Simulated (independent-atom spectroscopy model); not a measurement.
# Data sheet for NaMgAs from an independent-atom model

Density 2.909 g/cm³ (from a cell in the Crystallography Open Database); formula mass 122 g/mol; mass fractions Na 18.8 %, Mg 19.9 %, As 61.3 %.

**Photoelectron survey.** Simulated without chemical shifts from Dirac-Slater cross sections, dipole angular factors and TPP-2M paths; analyser transmission is flat. The TPP-2M gap parameter is set to 0, which shortens the paths if the solid is an insulator. Listed are full shells bound by more than 14 eV, with kinetic energy above 150 eV and area above 1 % of the strongest (a doublet is listed only if both partners pass the cuts on binding and kinetic energy, and then whole if its stronger partner passes 1 %); Auger lines and the 2s levels of N, O and F are left out, and shallow levels are bands in real solids.

Conditions: photon energy 1486.7 eV, 90° between source and analyser.

```csv
binding energy (eV),assignment,relative intensity
30.5,Na 2p,4.6
41.7,As 3d,45.1
49.3,Mg 2p,7.9
63.5,Na 2s,12.4
88.6,Mg 2s,16.6
141.2,As 3p3/2,70.0
146.2,As 3p1/2,36.1
204.7,As 3s,36.0
1070.8,Na 1s,100.0
1303.0,Mg 1s,76.4
```

**Electron-excited X-ray lines.** Line intensities are computed for a thin foil, without absorption or detector efficiency. Only a fixed set of main lines is modelled (Kα, Kβ; from Sc Lℓ, Lη, Lα, Lβ1-4,6,15, Lγ1-3; from Gd Mα and Mβ, which are rough), and Siegbahn partners within 80 eV are merged at their weighted mean. Lines under 0.5 % are left out.

Conditions: 60 keV beam, spectrum up to 40 keV.

```tsv
energy (keV)	assignment	relative intensity
1.041	Na Kα1,2	73.3
1.120	As Lℓ	4.7
1.155	As Lη	1.8
1.254	Mg Kα1,2	78.5
1.282	As Lα1,2	100.0
1.317	As Lβ1	42.2
1.384	As Lβ3,4	5.9
10.532	As Kα1,2	56.5
11.724	As Kβ1,3	8.3
```

**X-ray optical constants.** Computed refractive index n = 1 − δ + iβ (Henke tables, independent atoms, no near-edge structure). The attenuation length counts photoabsorption alone, and no critical angle is given where β exceeds 0.3 δ.

```csv
hν (eV),δ,β,attenuation length (μm),critical angle (°)
91.8,1.243e-02,2.681e-02,0.0401,–
91.84,1.244e-02,2.679e-02,0.0401,–
574,1.342e-03,2.896e-04,0.594,2.97
1253.6,2.235e-04,4.135e-05,1.90,1.21
2050,1.285e-04,3.351e-05,1.44,0.918
2984.3,6.313e-05,8.590e-06,3.85,0.644
4010,3.490e-05,2.867e-06,8.58,0.479
5414.7,1.896e-05,9.269e-07,19.7,0.353
9251.7,6.343e-06,1.208e-07,88.3,0.204
17479.3,1.816e-06,6.947e-08,81.3,0.109
```

The total electron density is 0.803 per Å³.

**Photon attenuation.** Computed as the mass-weighted sum of elemental attenuation coefficients from the Elam tables.

| hν (keV) | μ/ρ (cm²/g) | half-value layer (mm) | photo (%) | coherent (%) | incoherent (%) |
| --- | --- | --- | --- | --- | --- |
| 10.3 | 29.78 | 0.0800 | 95.7 | 4.0 | 0.3 |
| 17.48 | 41.64 | 0.0572 | 98.3 | 1.4 | 0.3 |
| 30 | 9.548 | 0.250 | 95.7 | 2.9 | 1.3 |
| 40.7 | 4.114 | 0.579 | 92.6 | 4.2 | 3.3 |
| 50 | 2.346 | 1.02 | 89.0 | 5.2 | 5.8 |
| 59.54 | 1.474 | 1.62 | 84.7 | 6.2 | 9.2 |
| 77.9 | 0.7497 | 3.18 | 74.7 | 7.6 | 17.7 |
| 80 | 0.7038 | 3.39 | 73.5 | 7.8 | 18.8 |
| 100 | 0.4293 | 5.55 | 61.5 | 8.6 | 29.9 |
| 150 | 0.2136 | 11.2 | 36.4 | 8.2 | 55.5 |
